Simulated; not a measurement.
BaAu$_{2}$: how the free axis answers a strain

BaAu$_{2}$, P6/mmm, a = 4.880 Å, c = 4.236 Å. The structure is a COD entry; whether it is the stable form wasn't checked. The program: PBE, PAW, 420 eV, Γ-centred 12×12×10 mesh on 3 atoms, Gaussian smearing 0.10 eV; no spin polarisation. Series: biaxial strain in the a-b plane, c and atoms relaxed; x is the strain in per cent. y is the change of c in per cent of 4.236 Å.

```tsv
x (%)	y (%)
-6.0	?
-4.0	5.07
-2.0	2.60
0.0	0.00
2.0	-2.55
4.0	-4.43
6.0	-6.16
```

Q: Fit y = c1 x + c2 x² to the other rows, say what c1 measures, and predict the missing y.

A: Least squares on the rows shown. y = −1.194 x + 0.02528 x². With no stress along c, c1 = −2C13/C33 = -1.194. With a term in x³ added, the coefficient of x becomes -1.265, 6 % more, which shows how far this figure hangs on the form. At x = -6.0 the fit asked for gives 8.07 %. The run gave 7.38 %, so the fit is 0.69 % too high, 5.1 % of the span of the series, against an rms of 0.15 % on the fitted rows. The row lies outside the fitted range. With a term in x³ added, a fit to the same known rows predicts 7.37 %, so most of the miss is curvature that the known rows already hold.

Spin–orbit coupling is left out, which can shift energies with elements as heavy as these.

Wall times with 3 atoms in the input, where recorded: PBE single point, 20 s; PBE cell relaxation (6 runs), 69 to 81 s each. They ran on one thread (processor not recorded). The times give a sense of scale, and aren't a controlled comparison. The program was a development build.
